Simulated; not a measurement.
Ga2AsP: generalised stacking fault

Computed with DFT r2SCAN, scalar-relativistic, plane waves, PAW. Settings: plane waves to 500 eV, k-mesh 7×4×3 (Γ-centred), Gaussian smearing 0.05 eV. No spin polarisation. Energies are free energies at this smearing, counted from the undisturbed cell; pressure is positive in compression.

The undisturbed cell (as given, not relaxed at this level; it stands at 0.0 GPa, and it needn't be the usual structure):

```
CELL_PARAMETERS angstrom
1.96511 -3.40367 0.00000
1.96511 -1.13456 -6.41726
9.82555 3.40367 0.00000
ATOMIC_POSITIONS crystal
Ga 0.33007 0.00733 0.22797
Ga 0.66341 0.00733 0.56130
Ga 0.99674 0.00733 0.89464
Ga 0.66999 0.49253 0.06295
Ga 0.00332 0.49253 0.39628
Ga 0.33665 0.49253 0.72961
P 0.83336 0.12494 0.10379
P 0.16669 0.12494 0.43712
P 0.50003 0.12494 0.77046
As 0.16658 0.62520 0.93709
As 0.49991 0.62520 0.27043
As 0.83324 0.62520 0.60376
```

The cut lies on the cell's a–b face, a (0 1 -1) plane (indices in the standard cell, whose axes needn't be the Cartesian ones shown) of area 25.61 Å², between layers 1.27 Å apart. Vector c is tilted by f times 1·a + 0·b (length 3.930 Å) with the atoms' Cartesian places fixed: one unrelaxed fault a cell.

```
     f  γ (mJ/m²) shear traction, the slope of γ along the slip (GPa) gap on the mesh (eV)
0.0000          0                                                  0.0                  1.46
0.1000        505                                                 26.9                  1.31
0.2000       2277                                                 65.7                  1.01
0.3000          ?                                                    ?                  0.61
0.4000      10496                                                110.5                  0.28
0.5000      12962                                                  0.0                  0.08
```

By symmetry 0.6000 repeats 0.4000, 0.8000 repeats 0.2000, 0.7000 repeats 0.3000, 0.9000 repeats 0.1000 in energy, with the opposite slope along the path.

**Question.** Give the withheld values.

**Answer.** γ (mJ/m²) at f = 0.3000: 5798; shear traction, the slope of γ along the slip (GPa) at f = 0.3000: 112.5.

Cost: 6 runs of about 7.7 core-minutes in all, on AMD EPYC 9R45 (Zen 5) (shared hosts).